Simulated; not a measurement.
**Structures of Zn2O: which is lowest?**

Plane-wave DFT with scalar-relativistic PAW potentials, cutoff 420 eV, Γ-centred meshes chosen by cell and gap, Gaussian smearing with energies taken to zero width. Every cell was relaxed (cell and atoms) in a run of its own, within the symmetry of its start. Functional: PBE.

Relaxed structures (starts from databases or built by putting these elements on another compound's sites):
A. I4_1/amd, 6 atoms in the computed cell, a = 4.983 Å, c = 6.333 Å; sites (symmetry × multiplicity) Zn 2mm. × 8, O -4m2 × 4; start: built
B. P6_3/mmc, 6 atoms in the computed cell, a = 3.000 Å, c = 9.396 Å; sites (symmetry × multiplicity) Zn 3m. × 4, O -6m2 × 2; start: built
C. Pn-3m, 6 atoms in the computed cell, a = 4.598 Å; sites (symmetry × multiplicity) Zn .-3m × 4, O -43m × 2; start: built

Rank them by energy. Could pressure change the order?

```tsv
structure	group	E − E(lowest) (meV/atom)	V (Å³/atom)	gap on mesh (eV)
B	P6_3/mmc	0.0	12.21	0.00
A	I4_1/amd	96	13.10	0.00
C	Pn-3m	346	16.20	0.00
```

B is lowest, 96 meV/atom under A. The lowest is also the densest of these, so pressure wouldn't bring one of the others in at first order. Other structures may lie lower than all of these, and vibrations aren't counted.

Spin polarisation was left out, and a magnetic state may lie lower.

Time and hardware: 3 timed runs behind this (PBE cell relaxation; inputs of 6 atoms) needed 12 to 75 s of wall time each, on one thread of Intel Xeon 6975P-C (Granite Rapids) or Intel Xeon Platinum 8375C (Ice Lake). Launch command: `dft run input.yaml --threads 1 --pin off --max-ram 2560MiB --backend cpu --events-out ev --progress --plain --runs-dir out`. The hosts were shared with other jobs. The program was a development build.
